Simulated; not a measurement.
Crystal: TiTe2.

```
Te Ti
1.0
     3.77700    0.00000    0.00000
    -1.88850    3.27098    0.00000
     0.00000    0.00000    6.49800
Te Ti
2 1
Direct
  0.33333 0.66667 0.73720
  0.66667 0.33333 0.26280
  0.00000 0.00000 0.00000
```

```yaml
Program: an electronic-structure code
Task: relaxation of cell and atoms
Functional: RPBE
Potentials_or_basis: built-in PAW
Cutoff: "420 eV (not typed: the program's choice for these potentials)"
k_mesh: 8 × 8 × 4
Occupations: fermi-dirac, width 0.05 eV
Spin: no spin polarisation
```

At the start: volume 26.76 Å³/atom.

Where does the relaxation end?

It ends after 19 steps and the volume is 38.17 Å³/atom (+42.6 %); space group P-3m1 (No. 164, to 0.05 Å).

The path:
```csv
step,energy change (eV),largest force (eV/Å),volume (Å³)
1,0.0000,0.0926,80.28
2,-0.0603,0.0472,89.48
3,-0.0771,0.0410,90.10
4,-0.0954,0.0763,92.41
5,-0.0992,0.0043,95.59
6,-0.1001,0.0001,94.02
7,-0.1011,0.0045,94.91
8,-0.1011,0.0005,95.14
9,-0.1144,0.0007,95.14
10,-0.1258,0.0088,98.26
11,-0.1359,0.0098,102.03
12,-0.1401,0.0092,105.95
13,-0.1400,0.0023,106.67
14,-0.1444,0.0026,106.67
15,-0.1461,0.0031,108.60
16,-0.1474,0.0323,112.48
17,-0.1475,0.0003,113.89
18,-0.1474,0.0024,114.50
19,-0.1484,0.0023,114.50
```

Final structure:
```
CELL_PARAMETERS angstrom
3.81173 0.00000 0.00000
-1.90587 3.30106 0.00000
0.00000 0.00000 9.10010
ATOMIC_POSITIONS crystal
Te 0.33333 0.66667 0.80876
Te 0.66667 0.33333 0.19124
Ti 0.00000 0.00000 0.00000
```

Caveat: the volume moved by over 15 %; the plane-wave basis is chosen anew once the cell has moved, so the energies of steps on either side of that aren't comparable; this functional lacks dispersion, which binds the layers, so the pressure and a relaxed spacing across them are unreliable, and here the layers came unbound; the PAW data sets come from PBE, with cores solved anew for the run's functional, which leaves a small shift of forces and pressure.

Timing: the RPBE cell relaxation behind this (3 atoms in its input) took 45 s of wall time on 2 threads of Intel Xeon Platinum 8488C (Sapphire Rapids), with a peak memory of 0.48 GiB. Launch command: `dft run input.yaml --threads 2 --pin off --max-ram 5632MiB --backend cpu --events-out ev --progress --plain --runs-dir out`. The host was shared, so the time is rough. The program was a development build.
